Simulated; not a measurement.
The cell is TiO₂ (C2/m) from a database structure; cell and atoms were relaxed with r2SCAN. The symmetry is C2/m (No. 12, monoclinic); a = 14.164 Å, b = 2.963 Å, c = 4.701 Å, β = 91.5° in the conventional setting, 10.96 Å³ an atom. Ti is surrounded by 6 O at 1.95–1.97 Å and 4 Ti at 2.96–3.00 Å; Ti is surrounded by 6 O at 1.95–1.97 Å and 2 Ti at 2.96 Å; O is surrounded by 3 Ti at 1.95–1.96 Å; O is surrounded by 3 Ti at 1.95–1.97 Å; O is surrounded by 3 Ti at 1.97 Å.

```
Ti O
1.0
     2.96327   -0.00006    0.00012
     0.00012    4.70129   -0.01999
     1.48136    0.21222    7.07885
Ti O
3 6
Direct
  0.66184 0.51606 0.68428
  0.34540 0.48469 0.31713
  0.00387 0.00038 0.00070
  0.56687 0.81224 0.87423
  0.22812 0.70109 0.55171
  0.90540 0.69614 0.19714
  0.10184 0.30462 0.80426
  0.77912 0.29966 0.44970
  0.44039 0.18851 0.12718
```

3 runs of a plane-wave code on this cell differ in the functional (and in the settings that go with it). Levels are in eV from each run's valence top; v1 is the last filled band, c1 the first empty one.

Run A, mean stress -2.6 GPa (compression positive):
```
point     v5     v3     v1    c1    c2    c3
    Γ  -1.05  -0.39  -0.08  3.81  4.25  4.40
    C  -1.99  -1.58  -1.09  4.14  4.15  4.82
   Y₂  -1.24  -0.89  -0.20  3.95  4.22  4.40
   M₂  -1.42  -0.83  -0.26  3.87  4.11  4.27
    D  -1.69  -0.84  -0.61  3.97  4.11  4.65
    A  -1.27  -1.00  -0.84  3.88  4.25  4.37
```

Run B, mean stress 0.0 GPa (compression positive):
```
point     v5     v3     v1    c1    c2    c3
    Γ  -0.98  -0.40  -0.07  2.63  3.04  3.19
    C  -1.89  -1.46  -1.03  2.96  2.96  3.56
   Y₂  -1.20  -0.87  -0.17  2.77  3.02  3.19
   M₂  -1.35  -0.79  -0.26  2.70  2.93  3.05
    D  -1.58  -0.79  -0.56  2.80  2.92  3.40
    A  -1.19  -0.96  -0.80  2.72  3.07  3.16
```

Run C, mean stress -2.7 GPa (compression positive):
```
point     v5     v3     v1    c1    c2    c3
    Γ  -1.06  -0.38  -0.09  4.56  5.01  5.16
    C  -2.01  -1.59  -1.10  4.90  4.91  5.59
   Y₂  -1.24  -0.90  -0.21  4.71  4.98  5.16
   M₂  -1.42  -0.82  -0.26  4.63  4.87  5.03
    D  -1.70  -0.84  -0.62  4.72  4.87  5.41
    A  -1.27  -1.00  -0.83  4.64  5.02  5.13
```

Task: Match the runs to r2SCAN, HSE06, PBE0.

Result: A is HSE06, B is r2SCAN, C is PBE0. In order of the gap: r2SCAN 2.63, HSE06 3.81, PBE0 4.56 eV. The stress vanishes for r2SCAN, which relaxed the cell.

Calculated for a static, non-magnetic cell.

The program warns that its thresholds are loose for a hybrid's stress.

The meshes of the hybrids are coarse, so their gaps aren't converged to the digits shown.

Wall time of the runs with 9 atoms in the input: PBE band structure, 26 s; r2SCAN single point, 51 s; r2SCAN relaxation, 2.5 min; PBE relaxation, 5.2 min; PBE0 single point, 7.2 min; HSE06 single point, 7.7 min. They ran on 4 threads of Intel Xeon Platinum 8175M (Skylake/Cascade Lake). Launch command: `dft run input.yaml --threads 4 --pin off --max-ram 6451MiB --backend cpu --events-out ev --progress --plain --runs-dir out`. Each time covers all that its run computed. The hosts were shared with other jobs. The program was a development build.
